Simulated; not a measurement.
A plane-wave DFT run (scalar-relativistic PAW potentials unless the input names others): input and command.

```yaml
crystal:
  lattice:
    - [3.5476332728, 0.0, 0.0]
    - [0.0, 3.5476332728, 0.0]
    - [0.0, 0.0, 3.5476332728]
  atoms:
    - { symbol: Tl, position: [0.5, 0.5, 0.5] }
    - { symbol: S, position: [0.0, 0.0, 0.0] }
basis:
  ecutwfc: 420
kpoints:
  mp_grid: { grid: [12, 12, 12] }
hamiltonian:
  xc: pbesol
scf:
  occupations: { method: gaussian, width: 0.1 }
  convergence: { dr2_threshold: 1.0e-14 }
  max_iter: 50
output:
  forces: true
  eigenvalues: true
  stress: true
```

```bash
dft run input.yaml --threads 1 --pin off --max-ram 1331MiB --backend cpu --events-out ev --progress --plain --runs-dir out
```

Abridged log:
```
Pseudopotentials: kind: paw
Pseudopotential: Tl, paw, valence charge 13, recommended cutoff 420 eV (normal)
Pseudopotential: S, paw, valence charge 6, recommended cutoff 420 eV (normal)
Functional definition: PBEsol
Crystal: 2 atoms, lattice volume = 44.649 Å³
Basis set: ecut = 420 eV, 895 PW (Γ), exchange–correlation on 48×48×48 points (8 copies of the dense FFT grid, shifted against one another)
Bands: 14, of which v1, the nominal top of the filled ones, is band 10 counted from 1 (9 counted from 0)
Symmetry: 48 space group operations
Space group: Pm-3m (ITA 221), of the structure as read, at distance tolerance 3.5e-5 Å
k-points: 84 of 1728
Initial density: superposition of atomic densities (neutral atoms: chi_scale 0, normalization atom), corrected by the library's trained network
Initial wavefunctions: pseudopotential atomic-orbital guess
Functional: x = pbesol(κ = 0.804, μ = 0.12345679), c = pbesol(β = 0.046)
SCF iter   1: F=—  HF=-12180.610500 eV  |F-HF|=—  |Δ(HF+E_count)|=         —  Δρ=3.77e-3  dr2=9.13e-3  ethr=1.77e-3  ⟨swp⟩=5.4  Hψ=6622  notcnv=0
SCF iter   2: F=—  HF=-12180.607567 eV  |F-HF|=—  |Δ(HF+E_count)|=   2.93e-3  Δρ=2.64e-3  dr2=4.87e-3  ethr=4.81e-5  ⟨swp⟩=1.2  Hψ=1951  notcnv=0
SCF iter   3: F=—  HF=-12180.606280 eV  |F-HF|=—  |Δ(HF+E_count)|=   1.29e-3  Δρ=4.12e-4  dr2=5.00e-5  ethr=2.56e-5  ⟨swp⟩=2.1  Hψ=1949  notcnv=0
SCF iter   4: F=—  HF=-12180.606362 eV  |F-HF|=—  |Δ(HF+E_count)|=   8.15e-5  Δρ=8.50e-5  dr2=2.61e-6  ethr=2.63e-7  ⟨swp⟩=2.5  Hψ=1948  notcnv=0
SCF iter   5: F=—  HF=-12180.606361 eV  |F-HF|=—  |Δ(HF+E_count)|=   8.84e-7  Δρ=2.39e-5  dr2=3.28e-7  ethr=1.37e-8  ⟨swp⟩=2.0  Hψ=1820  notcnv=0
SCF iter   6: F=—  HF=-12180.606362 eV  |F-HF|=—  |Δ(HF+E_count)|=   7.73e-7  Δρ=4.36e-6  dr2=1.02e-8  ethr=1.73e-9  ⟨swp⟩=2.7  Hψ=2072  notcnv=0
SCF iter   7: F=—  HF=-12180.606362 eV  |F-HF|=—  |Δ(HF+E_count)|=   1.13e-9  Δρ=2.11e-7  dr2=1.20e-11  ethr=5.39e-11  ⟨swp⟩=2.0  Hψ=1958  notcnv=0
SCF iter   8: F=—  HF=-12180.606362 eV  |F-HF|=—  |Δ(HF+E_count)|=  4.73e-11  Δρ=5.94e-8  dr2=1.70e-12  ethr=6.32e-14 (applied; sched 1.00e-12)  ⟨swp⟩=2.3  Hψ=1671  notcnv=0
SCF iter   9: F=-12180.606362 eV  HF=-12180.606362 eV  |F-HF|=1.82e-12  |Δ(HF+E_count)|=  1.82e-12  Δρ=2.90e-9  dr2=4.56e-15  ethr=1.00e-12  ⟨swp⟩=3.6  Hψ=4928  notcnv=0
SCF 1 converged in 9 iterations: F = -12180.606362 eV  dr2 = 4.56e-15
SCF converged after 9 iterations
Free energy (F): -12180.606362 eV
Harris-Foulkes:  -12180.606362 eV  (|F-HF|=1.82e-12)
Internal energy: -12180.599588 eV  (E = F + TS)
E sigma→0 (E₀):  -12180.602975 eV
Entropy (-TS):   -0.006773 eV (-3.387 meV/atom)
Fermi energy:    8.630543 eV
--- Forces (eV/Å), atoms counted from 1 ---
  atom   1  Tl     0.00000000     0.00000000     0.00000000
  atom   2  S      0.00000000     0.00000000     0.00000000
--- Stress (GPa, compression-positive) ---
       -1.580956       0.000000       0.000000
        0.000000      -1.580956       0.000000
        0.000000       0.000000      -1.580956
  P = ⅓ Tr σ = -1.5810 GPa (-15.810 kbar)
```

One setting here is needlessly strict: a threshold far tighter than needed (scf.convergence.dr2_threshold: not typed → 1e-14). It leaves the result as it was and can only cost iterations: the run converged in 9 SCF iterations (reference: 6) with an energy at zero smearing within 0.01 meV/atom of the reference's, pressure -1.58 GPa, largest force 0.000 eV/Å, no gap on the mesh. A reference run from the same start on usual settings converged with pressure -1.58 GPa, largest force 0.000 eV/Å, no gap on the mesh.

Of two timed runs behind this (inputs of 2 atoms), the shorter took 6.3 s of wall time and the longer 6.9 s, on one thread (processor not recorded). Among them: PBEsol single point, 6.9 s. The program was a development build.
